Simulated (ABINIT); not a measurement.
Crystal: Sn2Ir.

```xyz
3
Lattice="0.0000 3.1690 3.1690 3.1690 0.0000 3.1690 3.1690 3.1690 0.0000" Properties=species:S:1:pos:R:3 pbc="T T T"
Ir    0.0000    0.0000    0.0000
Sn    4.7535    4.7535    4.7535
Sn    1.5845    1.5845    1.5845
```

Base run:

* Program: ABINIT 10.8.3 (patched build)
* Functional: BLYP
* Potentials or basis: JTH PAW PBE v2.0
* Cutoff: 707 eV
* k mesh: 7 × 7 × 7
* Occupations: fermi-dirac, width 0.05 eV
* Spin: no spin polarisation

Its results: band gap on the k mesh none (metal or under the smearing width); pressure 12.4 GPa.

Task: The run is repeated on the same cell with these changes: functional from BLYP to SCAN. What comes out?

Result: Band gap on the k mesh none (metal or under the smearing width); pressure -1.9 GPa.

Caveats: the PAW data sets were made with another functional, which shifts forces and pressure a little; spin-orbit coupling is left out, which moves the levels of the heavy elements.

Wall times with 3 atoms in the input: BLYP band structure, 4.2 min; SCAN band structure, 12 min. They ran on one thread of Arm Neoverse V2. Launch command: `abinit run.abi > log 2>&1`. Each time covers all that its run computed. The hosts were shared with other jobs.
